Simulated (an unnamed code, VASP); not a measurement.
**Two plane-wave programs on SrTe**

The input INCAR:

```
SYSTEM = SrTe
  ALGO = Fast
  EDIFF = 1E-6
  ENCUT = 520
  GGA = PE
  ISIF = 2
  ISMEAR = 0
  LASPH = .True.
  LCHARG = .False.
  LREAL = .False.
  LWAVE = .False.
  NBANDS = 15
  NELM = 100
  PREC = Accurate
  SIGMA = 0.05
```

Contents of KPOINTS:

```
k-points
0
Gamma
  10 10 10
  0 0 0
```

POSCAR

```
SrTe
1.0
    4.1033346550      0.2564584159      0.2564584159
    0.2564584159      4.1033346550      0.2564584159
    0.2564584159      0.2564584159      4.1033346550
Sr Te
1 1
Direct
    0.0000000000      0.0000000000      0.0000000000
    0.5000000000      0.5000000000      0.5000000000
```

Input for the unnamed code:

```yaml
crystal:
  lattice:
    - [4.103334655, 0.2564584159, 0.2564584159]
    - [0.2564584159, 4.103334655, 0.2564584159]
    - [0.2564584159, 0.2564584159, 4.103334655]
  atoms:
    - { symbol: Sr, position: [0.0, 0.0, 0.0] }
    - { symbol: Te, position: [0.5, 0.5, 0.5] }
basis:
  ecutwfc: 420
kpoints:
  mp_grid: { grid: [10, 10, 10] }
hamiltonian:
  xc: pbe
scf:
  occupations: { method: gaussian, width: 0.05 }
output:
  forces: true
  stress: true
  eigenvalues: true
```

Alike in both runs: task single point; functional PBE; k mesh 10 × 10 × 10; occupations gaussian, width 0.05 eV; no spin polarisation.

|  | VASP | unnamed code |
| --- | --- | --- |
| version | VASP 6.6.1 | unnamed code |
| potentials or method | VASP PAW PBE potentials, release 64 (Sr_sv, Te) | scalar-relativistic, plane waves, PAW |
| plane-wave cutoff (eV) | 520 | 420 |
| valence electrons in the cell | 16 | 26 |

|  | VASP | unnamed code | unnamed code less VASP |
| --- | --- | --- | --- |
| gap on the k mesh at the Fermi level (eV) | 0.71 | 0.73 | +0.020 |
| least direct gap on the mesh (eV) | 0.71 | 0.73 | +0.020 |
| pressure (GPa) | 1.0 | 0.8 | -0.11 |
| largest component of the traceless stress (GPa) | 0.37 | 0.38 | +0.018 |

The two sets of potentials don't hold the same shells in valence.

Caveats: spin-orbit coupling is left out, which moves the levels of the heavy elements. As with any semilocal functional, this PBE gap is likely too small. A k mesh can miss the band edges.
